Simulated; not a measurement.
## LaCoO3: checking an input

The cell (5 atoms) is LaCoO3 as a measured crystal structure (space group Pm-3m). Source: COD entry 4124852; it may be a high-temperature, high-pressure or metastable form.

Computed with DFT, PBE, PAW, plane waves, scalar-relativistic (development build ahead of 0.2.0).

```yaml
crystal:
  lattice:
    - [3.82, 0.0, 0.0]
    - [0.0, 3.82, 0.0]
    - [0.0, 0.0, 3.82]
  atoms:
    - { symbol: La, position: [0.0, 0.0, 0.0] }
    - { symbol: Co, position: [0.5, 0.5, 0.5], spin: 3.0 }
    - { symbol: O, position: [0.5, 0.5, 0.0] }
    - { symbol: O, position: [0.0, 0.5, 0.5] }
    - { symbol: O, position: [0.5, 0.0, 0.5] }
magnetization:
  spin_polarized: true
hamiltonian:
  xc: pbe
  pseudopotentials: { kind: paw }
basis:
  ecutwfc: 30
kpoints:
  mp_grid: { grid: [6, 6, 6] }
scf:
  occupations: { method: gaussian, width: 0.05 }
  lower_state_search: "off"
  max_iter: 60
output:
  forces: true
  stress: true
```

A semilocal functional without U tends to delocalise d and f electrons, and can give a metal where the real compound is an insulator. With one magnetic atom in the cell its copies can only be parallel; orders in a larger cell may lie lower. Only one magnetic start was run, with no search, so the state need not be the lowest.

The run was started with:
```sh
dft run input.yaml --threads 2 --pin off --max-ram 5120MiB --backend cpu --events-out ev --progress --plain --runs-dir out
```

Machine: 2 threads of Intel(R) Xeon(R) 6975P-C (Granite Rapids), with other jobs on the host.

Does the program run this input?

No, it refuses it: inconsistent input (basis.ecutwfc, kpoints): the smallest per-k basis holds n_pw = 18 plane waves (k-point 8, counted from 0 among those solved) but the deck needs at least 25 band(s) per channel, and no run solves more bands than the smallest per-k basis has plane waves [...]

What has to change?

The setting at fault is “cutoff 30 eV”: with Gaussian smearing of 0.05 eV and the automatic number of bands the same cell converges in 17 iterations, spin-polarised, site moments Co2 1.28 μB, total 1.49 μB per cell, no gap on the k-mesh.
